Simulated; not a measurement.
# Cu3Pd (Pm-3m): notebook

The runs below take Cu3Pd through single point, equation of state, with LDA.

Program: an electronic-structure code. These are calculated values, not measurements. Logs are shortened: lines on timing, memory, paths and dates and some standing lists are left out, and cuts for length are marked.

**1. Starting point**

Symmetry: Pm-3m, No. 221, cubic system. Conventional cell: a = 3.690 Å, b = 3.690 Å, c = 3.690 Å, α = 90.00°, β = 90.00°, γ = 90.00°. Pd (site symmetry m-3m) has 12 Cu at 2.61 Å as nearest neighbours. Cu (site symmetry 4/mmm) is surrounded by 4 Pd at 2.61 Å and 8 Cu at 2.61 Å.

**2. Single point, LDA, 11.81 Å³/atom (volume scaled by 0.94)**

Input file input.yaml:

```yaml
crystal:
  lattice:
    - [3.6146727412, 0.0, 0.0]
    - [0.0, 3.6146727412, 0.0]
    - [0.0, 0.0, 3.6146727412]
  atoms:
    - { symbol: Pd, position: [0.0, 0.0, 0.0] }
    - { symbol: Cu, position: [0.5, 0.5, 0.0] }
    - { symbol: Cu, position: [0.5, 0.0, 0.5] }
    - { symbol: Cu, position: [0.0, 0.5, 0.5] }
hamiltonian:
  xc: lda
  pseudopotentials: { kind: paw }
kpoints:
  mp_grid: { grid: [7, 7, 7] }
scf:
  occupations: { method: fermi_dirac, width: 0.05 }
output:
  forces: true
  stress: true
  eigenvalues: true
```

Potentials or basis: built-in PAW.

Launch:

```sh
$ dft run input.yaml --threads 2 --pin off --max-ram 5632MiB --backend cpu --events-out ev --progress --plain --runs-dir out
```

Standard output:

```text
Warning: RAYON_NUM_THREADS=2 ignored (pool sized by the plan → 2); use --threads N
Engine: dft, x86_64-unknown-linux-gnu
Pseudopotentials: kind: paw
Pseudopotential: Pd, paw, valence charge 18, recommended cutoff 420 eV (normal), Pd.paw
Pseudopotential: Cu, paw, valence charge 19, recommended cutoff 420 eV (normal), Cu.paw
Functional definition: SPW92
  exchange = slater_x
  correlation = pw_c
Crystal: 4 atoms, lattice volume = 47.229 Å³
Basis set: ecut = 420 eV, 925 PW (Γ)
Bands: 45, of which v1, the nominal top of the filled ones, is band 38 counted from 1 (37 counted from 0)
Symmetry: 48 space group operations
Space group: Pm-3m (ITA 221), of the structure as read, at distance tolerance 3.6e-5 Å
k-points: 20 of 343
Non-local potential: Pd, projectors of the file, l = 0: 2, l = 1: 2, l = 2: 2, l = 3: 1
Non-local potential: Cu, projectors of the file, l = 0: 3, l = 1: 2, l = 2: 3, l = 3: 1
PAW form: soft (Blöchl's): semilocal exchange-correlation on the pseudo side does not see the compensation charge
PAW frozen core: Pd, regenerated for the run's functional, and the local potential with it (the file was generated under x = pbe(κ = 0.804, μ = 0.2195149727645171), c = pbe(β = 0.06672455060314922))
PAW frozen core: Cu, regenerated for the run's functional, and the local potential with it (the file was generated under x = pbe(κ = 0.804, μ = 0.2195149727645171), c = pbe(β = 0.06672455060314922))
PAW one-centre angular grid: Pd, 590 points (default); XC on 64 Gauss nodes
PAW one-centre angular grid: Cu, 590 points (default); XC on 64 Gauss nodes
Initial density: superposition of atomic densities (neutral atoms: chi_scale 0, normalization atom), corrected by the library's trained network
Initial wavefunctions: pseudopotential atomic-orbital guess
Functional: x = slater, c = lda
SCF iter   1: F=—  HF=-26512.142855 eV  |F-HF|=—  |Δ(HF+E_count)|=         —  Δρ=2.00e-2  dr2=8.58e-2  ethr=1.77e-3  ⟨swp⟩=6.2  Hψ=3307  notcnv=0  defer=1
preconditioner: auto → Resta (q_TF=auto, 2.947 Å⁻¹)  ε∞=13.0  [insulator: Δε(μ)=0.187 eV  Ē_g=10.225 eV  σ=0.050 eV  W_gap=0.69  n_scr=18 (ndim 8)  ℏωp=35.4 eV  f_vac=0.000  D(μ)=1.27/eV (n_scr^D=6)  ε∞_Penn≈13.0]
SCF iter   2: F=—  HF=-26512.120539 eV  |F-HF|=—  |Δ(HF+E_count)|=   2.23e-2  Δρ=3.20e-3  dr2=3.13e-3  ethr=1.14e-4  ⟨swp⟩=2.0  Hψ=1599  notcnv=0  defer=39
SCF iter   3: F=—  HF=-26512.119610 eV  |F-HF|=—  |Δ(HF+E_count)|=   9.29e-4  Δρ=2.26e-3  dr2=9.39e-4  ethr=4.18e-6  ⟨swp⟩=2.4  Hψ=1351  notcnv=0  defer=19
automatic band count: iteration 3 solves 44 bands in place of 45: the levels show a gap, and the empty bands left out lie too high to hold charge; the band table lists the bands solved (type scf.n_extra_bands for more)
SCF iter   4: F=—  HF=-26512.119383 eV  |F-HF|=—  |Δ(HF+E_count)|=   2.27e-4  Δρ=9.64e-4  dr2=2.51e-4  ethr=1.25e-6  ⟨swp⟩=1.1  Hψ=862  notcnv=0  defer=19
SCF iter   5: F=—  HF=-26512.119331 eV  |F-HF|=—  |Δ(HF+E_count)|=   5.22e-5  Δρ=2.06e-4  dr2=1.31e-5  ethr=3.35e-7  ⟨swp⟩=2.1  Hψ=1118  notcnv=0  defer=19
SCF iter   6: F=—  HF=-26512.119312 eV  |F-HF|=—  |Δ(HF+E_count)|=   1.94e-5  Δρ=4.51e-5  dr2=7.83e-7  ethr=1.75e-8  ⟨swp⟩=2.2  Hψ=1223  notcnv=0  defer=19
SCF iter   7: F=-26512.119311 eV  HF=-26512.119311 eV  |F-HF|=8.45e-9  |Δ(HF+E_count)|=   7.47e-8  Δρ=7.26e-6  dr2=1.74e-8  ethr=1.33e-10  ⟨swp⟩=6.3  Hψ=3523  notcnv=0
SCF 1 converged in 7 iterations: F = -26512.119311 eV  dr2 = 1.74e-8
SCF converged after 7 iterations
Free energy (F): -26512.119311 eV
Harris-Foulkes:  -26512.119311 eV  (|F-HF|=8.45e-9)
Internal energy: -26512.108025 eV  (E = F + TS)
E sigma→0 (E₀):  -26512.113668 eV
Entropy (-TS):   -0.011286 eV (-2.822 meV/atom)
Fermi energy:    18.551576 eV
--- Per-component energies (eV) ---
  E_band       = -1119.246176
  E_kinetic    = 1420.286173
  E_local      = -13614.065384  (includes V_loc(G=0)·N_el)
  E_nonlocal   = 1407.110717
  E_hartree    = 5959.572740
  E_xc         = -437.532133
  E_vxc        = -561.349732  (∫ρ·V_xc dr)
  E_paw        = -8403.877253  (= ΣΔE_a)
  E_vpaw       = -1690.371956  (= ΣTr[D̂ρ^β])
  E_aug_tail   = 0.000859  (compensation charges beyond the density's cutoff)
  E_ewald      = -12845.633459
  E_core_change = 2.029714  (= ΣΔE_core)
  E_smearing   = -0.011286  (= −TS)
  E_closure    = 0.000000  (closes the sum)
  Σ components = -26512.119311   (vs F -26512.119311, Δ=0.00e0)
--- Forces (eV/Å), atoms counted from 1 ---
  atom   1  Pd    -0.00000000    -0.00000000     0.00000000
  atom   2  Cu     0.00000000    -0.00000000     0.00000000
  atom   3  Cu     0.00000000    -0.00000000     0.00000000
  atom   4  Cu     0.00000000    -0.00000000    -0.00000000
  max |Σ_I F_I| component: 1.96e-28 eV/Å
--- Stress (GPa, compression-positive) ---
       -0.214682      -0.000000       0.000000
        0.000000      -0.214682       0.000000
        0.000000      -0.000000      -0.214682
  P = ⅓ Tr σ = -0.2147 GPa (-2.147 kbar)
--- Band table (eV; the first three rows and the last of 20) ---
  k-point 0: bands = ["-92.9495", "-92.9350", "-92.9350", "-65.6213", "-50.8110", "-50.8110", "-50.8110", "-50.7427", "-50.7427", "-50.7427", "-50.7289", "-50.7289", "-50.7289", "-31.4234", "-31.4234", "-31.4234", "9.3936", "12.9570", "12.9570", "13.7471", "13.7471", "13.7471", "13.8736", "15.6332", "15.6332", "15.6332", "16.6258", "16.6258", "17.1571", "17.2890", "17.2890", "17.2890", "17.6948", "17.6948", "18.1627", "18.1627", "18.1627", "20.5485", "20.5485", "20.5485", "27.2392", "27.3581", "27.3581", "30.8752"]
  k-point 1: bands = ["-92.9488", "-92.9356", "-92.9350", "-65.6213", "-50.8092", "-50.8092", "-50.8078", "-50.7433", "-50.7433", "-50.7428", "-50.7323", "-50.7302", "-50.7302", "-31.4255", "-31.4234", "-31.4234", "9.6534", "13.0629", "13.0830", "13.8249", "13.8407", "13.8407", "13.9530", "15.5429", "15.7040", "15.7040", "16.5487", "16.6519", "16.9839", "16.9839", "17.0825", "17.2892", "17.5425", "17.6129", "17.7401", "17.7401", "18.1571", "19.4305", "21.3499", "21.3499", "27.2848", "27.3068", "28.8880", "30.4382"]
  k-point 2: bands = ["-92.9471", "-92.9373", "-92.9350", "-65.6212", "-50.8048", "-50.8048", "-50.7990", "-50.7452", "-50.7452", "-50.7431", "-50.7414", "-50.7326", "-50.7326", "-31.4301", "-31.4235", "-31.4235", "10.4037", "13.1777", "13.4046", "14.0395", "14.1192", "14.1192", "14.1943", "15.2995", "15.9117", "15.9117", "16.2028", "16.2028", "16.3447", "16.7056", "16.8612", "17.0130", "17.2043", "17.2043", "17.2895", "17.4441", "17.7528", "18.1452", "22.9484", "22.9484", "27.0928", "27.3884", "28.9904", "28.9904"]
  k-point 19: bands = ["-92.9403", "-92.9396", "-92.9396", "-65.6205", "-50.8470", "-50.7791", "-50.7789", "-50.7789", "-50.7571", "-50.7571", "-50.7183", "-50.7183", "-50.7180", "-31.4308", "-31.4305", "-31.4305", "12.8243", "12.9396", "12.9396", "13.9476", "15.3807", "15.3807", "15.5126", "15.6412", "15.6412", "15.6676", "15.6676", "15.7380", "16.5983", "16.7216", "16.7216", "17.1586", "17.3946", "17.4337", "17.4337", "17.6366", "17.6366", "18.7118", "18.9661", "18.9661", "23.9524", "23.9524", "24.2540", "25.2763"]
```

Run time: 2.1 s. Hardware: 2 threads of AMD EPYC 7R43 (Zen 3), shared host; peak memory 0.38 GiB.

What came out:

```
Free energy            : -26512.1193 eV
Pressure               : -0.2 GPa
Band gap on the k mesh : none (metal or under the smearing width)
```

Caveat: the PAW data sets come from PBE, with cores solved anew for the run's functional, which leaves a small shift of forces and pressure.

**3. Single point, LDA, 12.06 Å³/atom (volume scaled by 0.96)**

Changes to input.yaml since step 2:

```diff
@@ -2,5 +2,5 @@
   lattice:
-    - [3.6146727412, 0.0, 0.0]
-    - [0.0, 3.6146727412, 0.0]
-    - [0.0, 0.0, 3.6146727412]
+    - [3.6401290217, 0.0, 0.0]
+    - [0.0, 3.6401290217, 0.0]
+    - [0.0, 0.0, 3.6401290217]
   atoms:
@@ -21 +21,5 @@
   eigenvalues: true
+  write_density: true
+  write_potential: true
+  elf: true
+  volumetric_format: npy
```

Potentials or basis: built-in PAW.

Launch:

```sh
$ dft run input.yaml --threads 2 --pin off --max-ram 5632MiB --backend cpu --events-out ev --progress --plain --runs-dir out
```

Run time: 3.4 s. Hardware: 2 threads of AMD EPYC 7R43 (Zen 3), shared host; peak memory 0.39 GiB.

It converged, with:

```yaml
Free_energy: -26512.1054 eV
Pressure: -4.1 GPa
Band_gap_on_the_k_mesh: none (metal or under the smearing width)
```

Caveat: the PAW data sets come from PBE, with cores solved anew for the run's functional, which leaves a small shift of forces and pressure.

**4. Single point, LDA, 12.31 Å³/atom (volume scaled by 0.98)**

Changes to input.yaml since step 3:

```diff
@@ -2,5 +2,5 @@
   lattice:
-    - [3.6401290217, 0.0, 0.0]
-    - [0.0, 3.6401290217, 0.0]
-    - [0.0, 0.0, 3.6401290217]
+    - [3.6652341531, 0.0, 0.0]
+    - [0.0, 3.6652341531, 0.0]
+    - [0.0, 0.0, 3.6652341531]
   atoms:
@@ -21,5 +21 @@
   eigenvalues: true
-  write_density: true
-  write_potential: true
-  elf: true
-  volumetric_format: npy
```

Launch:

```sh
$ dft run input.yaml --threads 2 --pin off --max-ram 5632MiB --backend cpu --events-out ev --progress --plain --runs-dir out
```

Wall time 2.2 s (2 threads of AMD EPYC 7R43 (Zen 3), shared host); peak memory 0.38 GiB.

Results (log left out):

```yaml
Free_energy: -26512.0683 eV
Pressure: -7.6 GPa
Band_gap_on_the_k_mesh: none (metal or under the smearing width)
```

Caveat: the PAW data sets come from PBE, with cores solved anew for the run's functional, which leaves a small shift of forces and pressure.

**5. Single point, LDA, 12.56 Å³/atom**

Changes to input.yaml since step 4:

```diff
@@ -2,5 +2,5 @@
   lattice:
-    - [3.6652341531, 0.0, 0.0]
-    - [0.0, 3.6652341531, 0.0]
-    - [0.0, 0.0, 3.6652341531]
+    - [3.69, 0.0, 0.0]
+    - [0.0, 3.69, 0.0]
+    - [0.0, 0.0, 3.69]
   atoms:
```

Launch:

```sh
$ dft run input.yaml --threads 2 --pin off --max-ram 5632MiB --backend cpu --events-out ev --progress --plain --runs-dir out
```

Wall time 2.3 s (2 threads of AMD EPYC 7R43 (Zen 3), shared host); peak memory 0.39 GiB.

The run converged. Its results:

- Free energy: -26512.0110 eV
- Pressure: -10.6 GPa
- Band gap on the k mesh: none (metal or under the smearing width)

Caveat: the PAW data sets come from PBE, with cores solved anew for the run's functional, which leaves a small shift of forces and pressure.

**6. Single point, LDA, 12.81 Å³/atom (volume scaled by 1.02)**

Changes to input.yaml since step 5:

```diff
@@ -2,5 +2,5 @@
   lattice:
-    - [3.69, 0.0, 0.0]
-    - [0.0, 3.69, 0.0]
-    - [0.0, 0.0, 3.69]
+    - [3.7144377983, 0.0, 0.0]
+    - [0.0, 3.7144377983, 0.0]
+    - [0.0, 0.0, 3.7144377983]
   atoms:
```

Potentials or basis: built-in PAW.

Launch:

```sh
$ dft run input.yaml --threads 2 --pin off --max-ram 5632MiB --backend cpu --events-out ev --progress --plain --runs-dir out
```

Run time: 2.4 s. Hardware: 2 threads of AMD EPYC 7R43 (Zen 3), shared host; peak memory 0.38 GiB.

The run converged. Its results:

| Item | Value |
| --- | --- |
| Free energy | -26511.9358 eV |
| Pressure | -13.3 GPa |
| Band gap on the k mesh | none (metal or under the smearing width) |

Caveat: the PAW data sets come from PBE, with cores solved anew for the run's functional, which leaves a small shift of forces and pressure.

**7. Single point, LDA, 13.06 Å³/atom (volume scaled by 1.04)**

Changes to input.yaml since step 6:

```diff
@@ -2,5 +2,5 @@
   lattice:
-    - [3.7144377983, 0.0, 0.0]
-    - [0.0, 3.7144377983, 0.0]
-    - [0.0, 0.0, 3.7144377983]
+    - [3.7385582001, 0.0, 0.0]
+    - [0.0, 3.7385582001, 0.0]
+    - [0.0, 0.0, 3.7385582001]
   atoms:
```

Launch:

```sh
$ dft run input.yaml --threads 2 --pin off --max-ram 5632MiB --backend cpu --events-out ev --progress --plain --runs-dir out
```

It took 2.9 s on 2 threads of AMD EPYC 7R43 (Zen 3), shared host; peak memory 0.39 GiB.

Results (log left out):

- Free energy: -26511.8451 eV
- Pressure: -15.6 GPa
- Band gap on the k mesh: none (metal or under the smearing width)

Caveat: the PAW data sets come from PBE, with cores solved anew for the run's functional, which leaves a small shift of forces and pressure.

**8. Single point, LDA, 13.31 Å³/atom (volume scaled by 1.06)**

Changes to input.yaml since step 7:

```diff
@@ -2,5 +2,5 @@
   lattice:
-    - [3.7385582001, 0.0, 0.0]
-    - [0.0, 3.7385582001, 0.0]
-    - [0.0, 0.0, 3.7385582001]
+    - [3.7623713147, 0.0, 0.0]
+    - [0.0, 3.7623713147, 0.0]
+    - [0.0, 0.0, 3.7623713147]
   atoms:
@@ -21 +21,5 @@
   eigenvalues: true
+  write_density: true
+  write_potential: true
+  elf: true
+  volumetric_format: npy
```

Launch:

```sh
$ dft run input.yaml --threads 2 --pin off --max-ram 5632MiB --backend cpu --events-out ev --progress --plain --runs-dir out
```

Run time: 3.9 s. Hardware: 2 threads of AMD EPYC 7R43 (Zen 3), shared host; peak memory 0.4 GiB.

Results (log left out):

```
Free energy            : -26511.7408 eV
Pressure               : -17.6 GPa
Band gap on the k mesh : none (metal or under the smearing width)
```

Caveat: the PAW data sets come from PBE, with cores solved anew for the run's functional, which leaves a small shift of forces and pressure.

**9. Equation of state, LDA**

Potentials or basis: built-in PAW.

No new run: the results of the series are fitted here.

What came out:

| Item | Value |
| --- | --- |
| Equilibrium volume | 11.79 Å³/atom (rough: see the caveat) |
| Bulk modulus | 198 GPa (rough) |

Energy against volume, from the lowest point:
| volume (Å³/atom) | energy (meV/atom) |
| --- | --- |
| 11.807 | 0.00 |
| 12.058 | 3.49 |
| 12.310 | 12.75 |
| 12.561 | 27.09 |
| 12.812 | 45.87 |
| 13.063 | 68.55 |
| 13.315 | 94.63 |

Caveat: the minimum lies near or beyond the end of the volumes run.
